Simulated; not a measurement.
YH₃O₃: field gradients at two levels of theory

Cell: an entry of the Crystallography Open Database (COD) whose atoms were relaxed with PBE, the cell held.

Space group P6_3/m (No. 176); a = 6.2610, c = 3.5440 Å, γ = 120.00°.

```csv
site,Wyckoff,site symmetry,x,y,z
Y,2c,-6..,0.3333,0.6667,0.2500
H,6h,m..,0.2754,0.1351,0.2500
O,6h,m..,0.3947,0.3103,0.2500
```

One atom of each set is listed.

First run. Method: Kohn–Sham DFT, PBE, plane waves and PAW, scalar-relativistic, 420 eV cutoff, Γ-centred 5×5×7 k-points, Fermi–Dirac smearing 0.02 eV.

```json
{"site": "Y", "V_zz (10²¹ V/m²)": "-4.25", "η": "0.00"}
{"site": "H", "V_zz (10²¹ V/m²)": "4.32", "η": "0.02"}
{"site": "O", "V_zz (10²¹ V/m²)": "12.18", "η": "0.05"}
```

Second run. The same atoms and settings, except that the gradients are read without the response of the frozen cores to their surroundings (frozen_core: stored), which the first run includes.

(1) Given the first result, estimate the second.

## Answers

(1) 

| site | V_zz | η | change of V_zz |
| --- | --- | --- | --- |
| Y | -4.16 | 0.00 | +0.09 |
| H | 4.32 | 0.02 | 0.00 |
| O | 12.52 | 0.05 | +0.34 |

The largest change of V_zz is on O, from 12.18 to 12.52. In per cent, |V_zz| changes by -2 on Y, 0 on H, +3 on O (all sites that start above 0.5).

Without spin–orbit coupling (the program notes it for Y) the gradients can shift by some per cent, and by up to a factor of two, as the program warns. The entry's hydrogen positions were far off; the other atoms hardly move on relaxation.

Cost: of two timed runs behind this (inputs of 14 atoms), the shorter took 5.9 s of wall time and the longer 24 s, on one thread of Intel Xeon Platinum 8488C (Sapphire Rapids). Launch command: `dft run input.yaml --threads 1 --pin off --max-ram 2560MiB --backend cpu --events-out ev --progress --plain --runs-dir out`. The hosts were shared, and the program was a development build.
